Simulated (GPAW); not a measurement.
Input of a GPAW 26.7.0 run:

File run.py:

```python
from ase import Atoms
from ase.dft.bandgap import bandgap
from ase.io import write
from ase.units import GPa
from gpaw import GPAW, PW

atoms = Atoms(['Nb', 'Nb', 'As', 'As', 'As', 'As'],
              cell=[[4.684, -1.698, 0.0],
                    [4.684, 1.698, 0.0],
                    [-3.8309299028, 0.0, 6.79325968]],
              scaled_positions=[[0.8426, 0.8426, 0.8035],
                                [0.1574, 0.1574, 0.1965],
                                [0.14, 0.14, 0.528],
                                [0.86, 0.86, 0.472],
                                [0.5941, 0.5941, 0.8916],
                                [0.4059, 0.4059, 0.1084]],
              pbc=True)

calc = GPAW(mode=PW(450),
            xc='LDA',
            kpts={'size': (7, 7, 3), 'gamma': True},
            occupations={'name': 'fermi-dirac', 'width': 0.05},
            nbands=42,
            maxiter=120,
            txt='gpaw.txt')
atoms.calc = calc
energy = atoms.get_potential_energy()
forces = atoms.get_forces()
stress = atoms.get_stress()
calc.write('gs.gpw')
write('result.traj', atoms)
print(f'Energy: {energy:.6f} eV')
print('Forces (eV/A):')
print(forces.round(4))
print('Stress (GPa):', (stress / GPa).round(3))
print('Fermi level:', round(calc.get_fermi_level(), 4), 'eV')
print(f'Gap: {bandgap(calc)[0]:.4f} eV, direct: {bandgap(calc, direct=True)[0]:.4f} eV')
```

Potentials or basis: the program's PAW data sets (release 1.2.1) made for this functional, pw.

The run is started by

```sh
$ OMP_NUM_THREADS=1 python run.py
```

What does it give for the band gap on the k mesh?

None (metal or under the smearing width).

Estimate the largest force.

0.275 eV/Å.

Estimate the pressure.

-5.3 GPa.

Stress tensor (GPa, compression positive):
```
-4.96  0.00 -0.09
 0.00 -5.48  0.00
-0.09  0.00 -5.60
```

Caveat: the cutoff is short for stress and forces, so pressures can be off by a GPa or more; the program warned that so skewed a cell can give wrong results.

Time and hardware: the LDA single point behind this (6 atoms in its input) took 84 s of wall time on one thread of Arm Neoverse V2. The host was shared with other jobs, which can slow a run.
